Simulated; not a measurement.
# InRh: the effect of target pressure

Crystal: InRh.

```
In Rh
1.0
     3.19600    0.00000    0.00000
     0.00000    3.19600    0.00000
     0.00000    0.00000    3.19600
In Rh
1 1
Direct
  0.50000 0.50000 0.50000
  0.00000 0.00000 0.00000
```

Alike in all runs:

| Item | Value |
| --- | --- |
| Program | unnamed code |
| Task | relaxation of cell and atoms |
| Functional | PBE |
| Potentials or basis | built-in PAW |
| Cutoff | 420 eV (not typed: the program's choice for these potentials) |
| k mesh | 8 × 8 × 8 |
| Occupations | fermi-dirac, width 0.05 eV |
| Spin | no spin polarisation |

Each run relaxes the cell or the atoms first.

```tsv
target pressure	relaxed volume (Å³/atom)
0 GPa	16.96
2 GPa	?
5 GPa	16.45
10 GPa	16.01
20 GPa	15.31
30 GPa	14.75
```

Question: What does the run with target pressure 2 GPa give?

Answer: Relaxed volume 16.74 Å³/atom.

Worked out: In Murnaghan's law V^(-B') rises as a straight line in P. The other rows fit best with B' = 4.8, V0 = 16.96 Å³/atom and B0 = 151 GPa, which gives 16.74 Å³/atom at 2 GPa, against the run's 16.74.

Caveats: the plane-wave basis is chosen anew once the cell has moved, so the energies of steps on either side of that aren't comparable.

Timing: 6 timed runs behind this (PBE cell relaxation; inputs of 2 atoms) took 3 to 4.9 s of wall time each (median 3.9 s), on 2 threads of Arm Neoverse V2. Launch command: `dft run input.yaml --threads 2 --pin off --max-ram 5632MiB --backend cpu --events-out ev --progress --plain --runs-dir out`. The hosts were shared, so the times are rough. The program was a development build.
